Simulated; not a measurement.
## Run times of several calculations on Sr3Ti2O7

Cell: 12 atoms, space group I4/mmm, a = 10.566 Å, b = 10.566 Å, c = 10.566 Å, α = 158.74°, β = 158.74°, γ = 30.25°.

All runs are DFT with the program on 1 thread of AMD EPYC 9R14 (Zen 4) (x86_64; 16 cores open to the job, memory cap 3.0 GiB, no GPU), a shared host.

**Question.** Rank the runs by wall time, shortest first.
A. single point at relaxed positions, r2SCAN, gradients read without the response of the cores, 500 eV, 7×7×7 k-points, smearing 0.02 eV
B. single point, PBE, gradients read without the response of the cores, 420 eV, 7×7×7 k-points, smearing 0.02 eV
C. relaxation of the ions, PBE, gradients read without the response of the cores, 420 eV, 7×7×7 k-points, smearing 0.02 eV

**Answer.** B (17 s, 0.63 GiB), A (28 s, 0.91 GiB), C (48 s, 0.66 GiB).
